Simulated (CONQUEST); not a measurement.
The system is TePd.

```
CELL_PARAMETERS angstrom
4.15210 0.00000 0.00000
0.00000 5.67190 0.00000
0.00000 0.00000 7.19165
ATOMIC_POSITIONS crystal
Te 0.00256 0.74893 0.33472
Te 0.50256 0.74893 0.83472
Te 0.49973 0.24351 0.16773
Te 0.99973 0.24351 0.66773
Pd 0.00408 0.50876 0.00764
Pd 0.50408 0.50876 0.50764
Pd 0.01144 0.00052 0.99321
Pd 0.51144 0.00052 0.49321
```

The cell isn't the ideal one: atoms moved at random, drawn with an rms of 0.05 Å.

Base run:

```yaml
Program: CONQUEST 1.3
Functional: PBE
Potentials_or_basis: PseudoDojo NC PBE, DZ, grid cutoff 120 Ha
k_mesh: 5 × 4 × 3
Occupations: fermi-dirac, width 0.05 eV
Spin: no spin polarisation
```

Its results: band gap on the k mesh none (metal or under the smearing width); pressure 7.9 GPa; largest force 0.734 eV/Å.

**Question.** The run is repeated on the same cell with these changes: potentials or basis from PseudoDojo NC PBE, DZ, grid cutoff 120 Ha to PseudoDojo NC PBE, SZP, grid cutoff 120 Ha. What comes out?

**Answer.** Band gap on the k mesh none (metal or under the smearing width); pressure 9.7 GPa; largest force 0.599 eV/Å.

Caveats: the atomic basis is small; the basis of atomic orbitals isn't converged, which shifts pressures, moduli and gaps.

Of two timed runs behind this (PBE single point), the shorter needed 58 s of wall time and the longer 64 s, on one thread of Intel Xeon Platinum 8488C (Sapphire Rapids). Launch command: `OMP_NUM_THREADS=1 Conquest`. The hosts were shared, so the times are rough.
